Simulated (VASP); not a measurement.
## TlBr under changes of volume

One of the cells (32.153 Å³/atom); the others are scaled copies at fixed shape and fractional positions:

```
Tl Br
1.0
     4.00636    0.00000    0.00000
     0.00000    4.00636    0.00000
     0.00000    0.00000    4.00636
Tl Br
1 1
Direct
  0.00000 0.00000 0.00000
  0.50000 0.50000 0.50000
```

* Program: VASP 6.6.1
* Functional: PBE
* Potentials or basis: VASP PAW PBE potentials, release 64 (Tl_d, Br)
* Cutoff: 520 eV
* k mesh: 7 × 7 × 7
* Occupations: fermi-dirac, width 0.05 eV
* Spin: no spin polarisation

```csv
volume (Å³/atom),energy over the lowest point (meV/atom),pressure (GPa),gap on the mesh (eV)
29.631,31.28,3.0,2.21
30.262,?,?,?
30.892,12.33,1.7,2.27
32.153,2.54,0.7,2.33
32.783,0.46,0.3,2.35
33.414,0.00,-0.1,2.38
```

Q: What does the run at 30.262 Å³/atom give?

A: Energy over the lowest point 20.52 meV/atom; pressure 2.4 GPa; gap on the mesh 2.24 eV.

Worked out: A Birch-Murnaghan fit of order 3 (a polynomial in V^(-2/3)) to the other rows has its minimum at 33.29 Å³/atom with B0 = V·E''(V) = 19.7 GPa and B' = 5.1. It gives 20.52 meV/atom at 30.262 Å³/atom, against the run's 20.52, and -dE/dV = 2.4 GPa, against 2.4. A straight line through the other rows of the gap, of slope 1.41 eV per unit of ln V (its deformation potential), gives 2.24 eV, against the run's 2.24.

Energies are extrapolated to zero smearing.

Caveats: spin-orbit coupling is left out, which as a rule narrows the gap of such compounds by several tenths of an eV; an odd mesh through Γ misses points on the zone boundary, where band edges often lie.

Timing: 6 timed runs behind this (PBE equation of state; inputs of 2 atoms) needed 15 to 21 s of wall time each (median 19 s), on one MPI rank of Intel Xeon Platinum 8488C (Sapphire Rapids). Launch command: `mpirun -np 1 vasp_std > vasp.out`. The hosts were shared with other jobs, which can slow a run.
